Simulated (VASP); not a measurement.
Input of a VASP 6.6.1 run:

The input INCAR:

```
  PREC = Accurate
  ENCUT = 520
  EDIFF = 1E-6
  ISMEAR = -1
  SIGMA = 0.05
  LREAL = False
  LASPH = True
  NELM = 100
  ALGO = Normal
  ISIF = 2
  LWAVE = False
  LCHARG = False
  ISPIN = 2
  MAGMOM = 0 0 0 0 3.5 3.5
  LORBIT = 11
  LMAXMIX = 4
  GGA = PE
  NBANDS = 34
```

The input KPOINTS:

```
Automatic mesh
0
Gamma
  5 4 7
```

POSCAR

```
CoTe2
1.0
    5.3010000000      0.0000000000      0.0000000000
    0.0000000000      6.2980000000      0.0000000000
    0.0000000000      0.0000000000      3.8820000000
Te Co
4 2
Direct
    0.7200000000      0.1400000000      0.5000000000
    0.7800000000      0.6400000000      0.0000000000
    0.2800000000      0.8600000000      0.5000000000
    0.2200000000      0.3600000000      0.0000000000
    0.5000000000      0.5000000000      0.5000000000
    0.0000000000      0.0000000000      0.0000000000
```

Potentials or basis: VASP PAW PBE potentials, release 64 (Te, Co).

Command:

```console
$ cat potpaw_PBE.64/Te/POTCAR potpaw_PBE.64/Co/POTCAR > POTCAR
$ mpirun -np 1 vasp_std > vasp.out
```

Question: What does it give for the net moment?

Answer: 1.07 μB per cell.

Question: What does it give for the site moments?

Answer: Te +0.01; Co +0.50 μB.

Question: What does it give for the largest force?

Answer: 0.353 eV/Å.

Question: Estimate the band gap on the k mesh.

Answer: None (metal or under the smearing width).

Forces on the atoms (eV/Å):
```
Te   0.344 -0.081  0.000
Te  -0.344 -0.081  0.000
Te  -0.344  0.081  0.000
Te   0.344  0.081  0.000
Co   0.000  0.000  0.000
Co   0.000  0.000  0.000
```

The run has no spin-orbit coupling, so splittings on Te are missing.

The PBE single point behind this (6 atoms in its input) took 3.5 min on one MPI rank of Intel Xeon 6975P-C (Granite Rapids). The host was shared with other jobs.
